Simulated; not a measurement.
The system is NaMgF3.

```
CELL_PARAMETERS angstrom
3.95084 0.00000 0.00000
0.00000 3.95084 0.00000
0.00000 0.00000 3.95084
ATOMIC_POSITIONS crystal
Mg 0.50000 0.50000 0.50000
Na 0.00000 0.00000 0.00000
F 0.00000 0.50000 0.50000
F 0.50000 0.00000 0.50000
F 0.50000 0.50000 0.00000
```

The cell comes from a database or a generator and needn't be the stable form of this composition.

| Item | Value |
| --- | --- |
| Program | unnamed code |
| Task | relaxation of cell and atoms |
| Functional | PBEsol |
| Potentials or basis | built-in PAW |
| Cutoff | 420 eV (not typed: the program's choice for these potentials) |
| k mesh | 7 × 7 × 7 |
| Occupations | fermi-dirac, width 0.05 eV |
| Spin | no spin polarisation |

At the start: volume 12.33 Å³/atom.

Task: Where does the relaxation end?

Result: It ends after 6 steps and the volume is 11.93 Å³/atom (-3.3 %); space group Pm-3m (No. 221, to 0.05 Å).

Step by step:
```
step  energy change (eV)  largest force (eV/Å)  volume (Å³)
   1              0.0000                0.0000        61.67
   2             -0.0118                0.0000        60.90
   3             -0.0207                0.0000        59.78
   4             -0.0149                0.0000        59.78
   5             -0.0154                0.0000        59.65
   6             -0.0147                0.0000        59.65
```

Final structure:
```cif
data_structure
_symmetry_space_group_name_H-M 'P 1'
_symmetry_Int_Tables_number 1
_cell_length_a 3.9073
_cell_length_b 3.9073
_cell_length_c 3.9073
_cell_angle_alpha 90.000
_cell_angle_beta 90.000
_cell_angle_gamma 90.000
_cell_volume 59.65
loop_
_atom_site_label
_atom_site_type_symbol
_atom_site_fract_x
_atom_site_fract_y
_atom_site_fract_z
_atom_site_occupancy
Mg1 Mg 0.50000 0.50000 0.50000 1
Na1 Na 0.00000 0.00000 0.00000 1
F1 F 0.00000 0.50000 0.50000 1
F2 F 0.50000 0.00000 0.50000 1
F3 F 0.50000 0.50000 0.00000 1
```

Caveat: the plane-wave basis is chosen anew once the cell has moved, so the energies of steps on either side of that aren't comparable; the pressure holds a Pulay correction of +0.6 GPa for the finite cutoff; the PAW data sets come from PBE, with cores solved anew for the run's functional, which leaves a small shift of forces and pressure.

The PBEsol cell relaxation behind this (5 atoms in its input) took 6.9 s (wall time) on 2 threads of Intel Xeon Platinum 8375C (Ice Lake), with a peak memory of 0.41 GiB. The command was `dft run input.yaml --threads 2 --pin off --max-ram 5632MiB --backend cpu --events-out ev --progress --plain --runs-dir out`. The host was shared with other jobs. The program was a development build.
